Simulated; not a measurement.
A crystal relaxed with r2SCAN has space group Pnma (No. 62) and a = 9.796 Å, b = 3.235 Å, c = 10.687 Å.

```json
{"atom": "Hf", "site": "4c", "x": "0.0696", "y": "0.7500", "z": "0.8750"}
{"atom": "Hf", "site": "4c", "x": "0.1062", "y": "0.7500", "z": "0.4067"}
{"atom": "Hf", "site": "4c", "x": "0.2271", "y": "0.7500", "z": "0.1460"}
{"atom": "Xx", "site": "4c", "x": "0.0089", "y": "0.7500", "z": "0.2246"}
{"atom": "Xx", "site": "4c", "x": "0.1033", "y": "0.2500", "z": "0.5295"}
{"atom": "Xx", "site": "4c", "x": "0.1415", "y": "0.2500", "z": "0.0176"}
{"atom": "Xx", "site": "4c", "x": "0.2390", "y": "0.2500", "z": "0.2848"}
```

With r2SCAN the gap is 1.37 eV and direct, at Γ. The PBE gap is direct at Γ: 1.02 eV. Meshes: r2SCAN 4×8×4, PBE 4×8×4.

Q: Which element is Xx?
A. Bi
B. P
C. As
D. N

A: D. Xx is N: a 28-atom cell of Hf₃N₄ (Pnma) from a materials database. Hf has 6 N at 2.08–2.36 Å; Hf has 6 N at 2.08–2.45 Å; Hf has 6 N at 2.08–2.30 Å; N has 4 Hf at 2.08–2.30 Å; N has 4 Hf at 2.08–2.16 Å; N has 5 Hf at 2.28–2.36 Å; N has 5 Hf at 2.11–2.45 Å.

Calculated for a static, non-magnetic cell.

No spin-orbit coupling is included; it can move band edges with weight on the heavy atoms by tenths of an eV.

Wall time of the runs with 28 atoms in the input: PBE band structure, 25 s; r2SCAN single point, 34 s; PBE relaxation, 52 s; r2SCAN relaxation, 76 s. They ran on one NVIDIA H100 GPU, with 4 threads of AMD EPYC 7R13 (Zen 3). This isn't a like-for-like benchmark. The hosts were shared, so the times are rough. The program was a development build.
